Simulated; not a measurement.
# Ni2Ge under changes of volume

One of the cells (11.485 Å³/atom); the others are scaled copies at fixed shape and fractional positions:

```xyz
6
Lattice="3.9798 0.0000 0.0000 -1.9899 3.4466 0.0000 0.0000 0.0000 5.0239" Properties=species:S:1:pos:R:3 pbc="T T T"
Ge    0.0000    2.2977    1.2560
Ge    1.9899    1.1489    3.7679
Ni    0.0000    0.0000    2.5119
Ni    0.0000    0.0000    0.0000
Ni    0.0000    2.2977    3.7679
Ni    1.9899    1.1489    1.2560
```

The cell comes from a database or a generator and needn't be the stable form of this composition.

| Property | Result |
| --- | --- |
| Program | unnamed code |
| Functional | PBE |
| Potentials or basis | built-in PAW |
| Cutoff | 420 eV (not typed: the program's choice for these potentials) |
| k mesh | 8 × 8 × 6 |
| Occupations | fermi-dirac, width 0.05 eV |
| Spin | collinear spin, ferromagnetic start |
| Starting moments | [0.0, 0.0, 1.0, 1.0, 1.0, 1.0] μB |

```tsv
volume (Å³/atom)	energy over the lowest point (meV/atom)	pressure (GPa)
10.796	73.71	22.8
11.026	45.20	17.2
11.256	24.35	12.1
11.485	10.34	7.6
11.715	?	?
11.945	0.00	0.0
12.174	2.44	-3.2
```

What does the run at 11.715 Å³/atom give?

Energy over the lowest point 2.44 meV/atom; pressure 3.6 GPa.

Worked out: A Birch-Murnaghan fit of order 3 (a polynomial in V^(-2/3)) to the other rows has its minimum at 11.94 Å³/atom with B0 = V·E''(V) = 178 GPa and B' = 4.7 at fixed shape and positions, which overstates the stiffness. It gives 2.43 meV/atom at 11.715 Å³/atom, against the run's 2.44, and -dE/dV = 3.5 GPa, against 3.6.

Energies are extrapolated to zero smearing.

Caveats: the starting moments weren't kept.

Cost: 7 timed runs behind this (PBE single point; inputs of 6 atoms) needed 31 to 40 s of wall time each (median 33 s), on 2 threads of Arm Neoverse N1. Launch command: `dft run input.yaml --threads 2 --pin off --max-ram 5120MiB --backend cpu --events-out ev --progress --plain --runs-dir out`. The hosts were shared with other jobs. The program was a development build.
